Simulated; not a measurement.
## MgSe under strains and displacements

Method: DFT PBEsol, scalar-relativistic, plane waves, PAW.

Cutoff 420 eV; k points 9×9×4 on the computed 4-atom cell (Γ-centred); Gaussian smearing, width 0.02 eV; no spin polarisation.

Reference cell:

```yaml
crystal:
  lattice:
    - [4.22147, 0.00000, 0.00000]
    - [-2.11073, 3.65590, 0.00000]
    - [0.00000, 0.00000, 6.81672]
  atoms:
    - { symbol: Mg, position: [0.66667, 0.33333, 0.49831] }
    - { symbol: Mg, position: [0.33333, 0.66667, 0.99831] }
    - { symbol: Se, position: [0.66667, 0.33333, 0.87669] }
    - { symbol: Se, position: [0.33333, 0.66667, 0.37669] }
```

Each variant moves atoms of this cell by the vectors given, if any (Å), and then applies a symmetric strain (tensor components, Cartesian axes). The reference cell isn't relaxed at this level. Energies are per atom at zero smearing, counted from the lowest variant. Pressure is positive in compression.

1. strain (xx yy zz yz xz xy, %) -3.53 -3.06 -3.91 -0.13 -0.83 -1.00; moves: Mg1 (0.010, -0.012, 0.035); Mg2 (0.098, 0.038, -0.084); Se3 (0.110, 0.052, 0.009); Se4 (-0.218, -0.079, 0.041)
2. strain (xx yy zz yz xz xy, %) 2.84 2.84 5.85 0.00 0.00 0.00; moves: Mg1 (0.000, 0.000, 0.030); Mg2 (0.000, 0.000, 0.030); Se3 (0.000, 0.000, -0.030); Se4 (0.000, 0.000, -0.030)
3. strain (xx yy zz yz xz xy, %) 0.78 0.78 -0.72 0.00 0.00 0.00; moves: Mg1 (0.000, 0.000, 0.250); Mg2 (0.000, 0.000, 0.250); Se3 (0.000, 0.000, -0.250); Se4 (0.000, 0.000, -0.250)
4. strain (xx yy zz yz xz xy, %) 4.32 2.74 2.90 -0.18 0.00 0.00; moves: Mg1 (0.000, -0.028, -0.005); Mg2 (0.000, 0.033, 0.010); Se3 (0.000, -0.045, -0.069); Se4 (0.000, 0.040, 0.064)
5. strain (xx yy zz yz xz xy, %) 4.67 4.67 1.67 0.00 0.00 0.00; moves: Mg1 (0.000, 0.000, -0.250); Mg2 (0.000, 0.000, -0.250); Se3 (0.000, 0.000, 0.250); Se4 (0.000, 0.000, 0.250)
6. strain (xx yy zz yz xz xy, %) 1.66 1.66 4.66 0.00 0.00 0.00; moves: Mg1 (0.000, 0.000, -0.100); Mg2 (0.000, 0.000, -0.100); Se3 (0.000, 0.000, 0.100); Se4 (0.000, 0.000, 0.100)
7. strain (xx yy zz yz xz xy, %) 0.35 0.35 -1.15 0.00 0.00 0.00; moves: Mg1 (0.000, 0.000, -0.250); Mg2 (0.000, 0.000, -0.250); Se3 (0.000, 0.000, 0.250); Se4 (0.000, 0.000, 0.250)
8. strain (xx yy zz yz xz xy, %) 3.41 3.41 -2.59 0.00 0.00 0.00; moves: Mg1 (0.000, 0.000, -0.060); Mg2 (0.000, 0.000, -0.060); Se3 (0.000, 0.000, 0.060); Se4 (0.000, 0.000, 0.060)

Problem. Order the variants by energy, lowest first.

Solution. 8 (0.0 meV/atom), 2 (37.9 meV/atom), 4 (38.8 meV/atom), 6 (50.3 meV/atom), 7 (103.1 meV/atom), 1 (106.5 meV/atom), 5 (119.8 meV/atom), 3 (607.9 meV/atom). Neighbours within 1 meV/atom are level.

Problem. Order them by pressure, highest first.

Solution. 3 (8.09 GPa), 1 (6.96 GPa), 7 (1.39 GPa), 8 (-2.21 GPa), 6 (-2.54 GPa), 5 (-3.50 GPa), 4 (-3.76 GPa), 2 (-4.42 GPa).

This wurtzite form isn't the usual stable structure of the compound.

Run times: 8 timed runs behind this (PBEsol single point; inputs of 4 atoms) took 16 s to 1.7 min of wall time each (median 19 s), on one thread (processor not recorded). Launch command: `dft run input.yaml --threads 1 --pin off --max-ram 1331MiB --backend cpu --events-out ev --progress --plain --runs-dir out`. The program was a development build.
